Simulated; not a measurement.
Runs of the program on LaAs. It takes space group Fm-3m (No. 225, cubic). Conventional cell: a = 6.151 Å, b = 6.151 Å, c = 6.151 Å, α = 90.00°, β = 90.00°, γ = 90.00°. La (site symmetry m-3m) has 6 As at 3.08 Å as nearest neighbours. As (site symmetry m-3m) has 6 La at 3.08 Å as nearest neighbours.

| task | level | potentials or basis | cell | k mesh | cutoff (eV) | smearing | driver | points for each segment of the path | delta | atoms under strain | other keys | mesh quality | gap on the mesh (eV) | pressure (GPa) |
| --- | --- | --- | --- | --- | --- | --- | --- | --- | --- | --- | --- | --- | --- | --- |
| band structure | HF+D4 | built-in PAW | as given | 4 × 4 × 4 | 420 | fermi-dirac 0.1 eV | chain | 4 | - | - | basis.ecutrho_ratio = 12; hamiltonian.xc = hf | coarse | 4.49 | 6.6 |
| single point | B3LYP+D3(BJ) | built-in PAW earlier set | as given | 5 × 5 × 5 | 600 | methfessel-paxton 0.1 eV | calculator | - | - | - | - | not flagged | (a) | (b) |
| relaxation of the atoms | BLYP | built-in PAW polarizable | atoms relaxed from: atoms moved at random, drawn with an rms of 0.15 Å | 6 × 6 × 6 | 420 | cold 0.1 eV | chain | - | - | - | - | not flagged | - | 5.1 |
| relaxation of the atoms | BLYP | built-in PAW polarizable | atoms relaxed from: atoms moved at random, drawn with an rms of 0.15 Å | 6 × 6 × 6 | 420 | cold 0.1 eV | - | - | - | - | - | not flagged | - | 5.1 |
| electrostatic potential | r2SCAN0 | PseudoDojo stringent | as given | 4 × 4 × 4 | 1497 | fermi-dirac 0.1 eV | chain | - | - | - | - | coarse | 0.59 | 1.8 |

Alike in all rows: no spin polarisation.

Q: Fill in the values left out.

A: (a) 0.68; (b) -0.6.

Caveats: some runs use coarse meshes; the thresholds are loose for stress; the potentials were made for another functional, which shifts forces and pressure (some runs); the magnetic or orbital state may not be the lowest (some runs); spin-orbit coupling is left out, which moves the levels of the heavy elements (some runs); odd divisions of the mesh miss points on the zone boundary, where band edges often lie, so the gap on the mesh can be too wide (some runs); the PAW data sets come from PBE, with cores solved anew for the run's functional, which leaves a small shift of forces and pressure (some runs); the meta-GGA runs on potentials made for a GGA (some runs).

A k mesh can miss the band edges, and the runs leave out spin-orbit coupling on As, La.

The runs don't all hold the same shells in valence.

Run times: 5 timed runs behind this (inputs of 2 atoms) took 12 s to 2.9 min of wall time each (median 42 s), on 2 threads of Arm Neoverse V2. For example: BLYP relaxation (2 runs), 12 s each; B3LYP+D3(BJ) single point, 42 s. The times give a sense of scale, and aren't a controlled comparison. The hosts were shared with other jobs. The program was a development build.
